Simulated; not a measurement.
Here is a calculation.

input.yaml

```yaml
crystal:
  lattice: { a: 5.8517, b: 5.8517, c: 5.8517, alpha: 90.0, beta: 90.0, gamma: 90.0 }
  space_group: 216
  reduce_to_primitive: true
  atoms:
    - { symbol: Hg, wyckoff: "4a", position: [0.0, 0.0, 0.0] }
    - { symbol: S, wyckoff: "4c", position: [0.25, 0.25, 0.25] }
hamiltonian:
  xc: revpbe0
  pseudopotentials: { kind: paw, partial_waves: polarizable }
kpoints:
  mp_grid: { grid: [5, 5, 5] }
scf:
  occupations: { method: methfessel_paxton, width: 0.1 }
output:
  forces: true
  stress: true
  eigenvalues: true
```

Potentials or basis: built-in PAW polarizable.

Command:

```bash
$ dft run input.yaml --threads 1 --pin off --max-ram 2560MiB --backend cpu --events-out ev --progress --plain --runs-dir out
```

Question: Predict the band gap on the k mesh.

Answer: 1.16 eV, direct.

Question: Estimate the pressure.

Answer: 3.5 GPa.

Caveat: odd divisions of the mesh miss points on the zone boundary, where band edges often lie, so the gap on the mesh can be too wide; spin-orbit coupling is left out, which moves the levels of the heavy elements; the PAW data sets come from PBE, with cores solved anew for the run's functional, which leaves a small shift of forces and pressure; the thresholds are loose for stress.

Time and hardware: a run of the revPBE0 single point behind this (2 atoms in its input) took 12 s of wall time on one thread of AMD EPYC 9R45 (Zen 5), with a peak memory of 0.98 GiB. The host was shared with other jobs. The program was a development build.
